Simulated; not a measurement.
# SrAg$_{5}$: single run

input.yaml:

```yaml
crystal:
  lattice:
    - [2.82803, 4.898287, 0.0]
    - [-2.82803, 4.898287, 0.0]
    - [0.0, 0.0, 4.603584]
  atoms:
    - { symbol: Ag, position: [0.3333, 0.3334, 0.0] }
    - { symbol: Ag, position: [0.6666, 0.6667, 0.0] }
    - { symbol: Ag, position: [0.5, 0.5, 0.5] }
    - { symbol: Ag, position: [0.5, 0.0, 0.5] }
    - { symbol: Ag, position: [0.0, 0.5, 0.5] }
    - { symbol: Sr, position: [0.0, 0.0, 0.0] }
  symmetry: { tolerance: 0.0003 }
kpoints:
  mp_grid: { grid: [4, 4, 4], shift: [0, 0, 0] }
magnetization:
  spin_polarized: false
scf:
  occupations: { method: fermi_dirac }
  algorithm: direct_min
hamiltonian:
  pseudopotentials: { kind: paw }
  xc: pbe
basis:
  ecutwfc: 420
  xc_grid: 2
output:
  forces: true
  stress: true
  eigenvalues: true
```

Run with:

```bash
dft run input.yaml --threads 1 --pin off --max-ram 2560MiB --backend cpu --events-out ev --progress --plain --runs-dir out
```

Origin of the cell: a database entry, scaled a little.

The smearing width isn't typed, so it takes its default of 0.1 eV.

Output (shortened):

```
SCF iter   1: F=—  HF=-41498.081107 eV  Δρ=2.03e-3  dr2=1.10e-2
SCF iter   2: F=—  HF=-41498.079342 eV  Δρ=6.90e-4  dr2=8.35e-4
SCF iter   3: F=—  HF=-41498.079019 eV  Δρ=1.67e-4  dr2=2.54e-5
SCF iter   4: F=—  HF=-41498.079014 eV  Δρ=4.32e-5  dr2=2.10e-6
SCF iter   5: F=—  HF=-41498.079013 eV  Δρ=6.23e-6  dr2=4.98e-8
SCF iter   6: F=-41498.079013 eV  HF=-41498.079013 eV  Δρ=7.53e-7  dr2=5.47e-10
SCF 1 converged in 6 iterations: F = -41498.079013 eV  dr2 = 5.47e-10
SCF converged after 6 iterations
Stability not checked: this state was not tested for a lower state beside it, because a direct minimisation reached the state, and no test of it is asked (direct_minimisation; see scf.lower_state_search)
Free energy (F): -41498.079013 eV
Harris-Foulkes:  -41498.079013 eV  (|F-HF|=5.09e-10)
Internal energy: -41497.974320 eV  (E = F + TS)
E sigma→0 (E₀):  -41498.026667 eV
Entropy (-TS):   -0.104693 eV (-17.449 meV/atom)
Fermi energy:    14.016256 eV
--- Per-component energies (eV) ---
  E_band       = -1555.035047
  E_kinetic    = 2883.556920
  E_local      = -15165.714296  (includes V_loc(G=0)·N_el)
  E_nonlocal   = 598.549770
  E_hartree    = 6781.429163
  E_xc         = -1099.405235
  E_vxc        = -1338.800488  (∫ρ·V_xc dr)
  E_paw        = -22202.517075  (= ΣΔE_a)
  E_vpaw       = -2095.483748  (= ΣTr[D̂ρ^β])
  E_aug_tail   = 0.001526  (compensation charges beyond the density's cutoff)
  E_ewald      = -13293.875092
  E_smearing   = -0.104693  (= −TS)
  Σ components = -41498.079013   (vs F -41498.079013, Δ=0.00e0)
--- Forces (eV/Å), atoms counted from 1 ---
  atom   1  Ag     0.000000     0.000000     0.000000
  atom   2  Ag    -0.000000    -0.000000     0.000000
  atom   3  Ag     0.000000    -0.000000     0.000000
  atom   4  Ag     0.000000    -0.000000     0.000000
  atom   5  Ag     0.000000     0.000000     0.000000
  atom   6  Sr    -0.000000    -0.000000     0.000000
  max |Σ_I F_I| component: 2.89e-19 eV/Å
--- Stress (GPa, compression-positive) ---
        2.756716       0.000000       0.000000
        0.000000       2.756716       0.000000
        0.000000       0.000000       5.131813
  P = ⅓ Tr σ = 3.5484 GPa (35.484 kbar)
```

Caveats: no moments, though an odd count or open d shells may carry them; the k mesh is coarse if the cell is a metal.

The run took 29 s on 1 thread of AMD EPYC 7R43 64-Core Processor (Zen 3), on a shared host, peak memory 0.61 GiB, from the program's own first density.
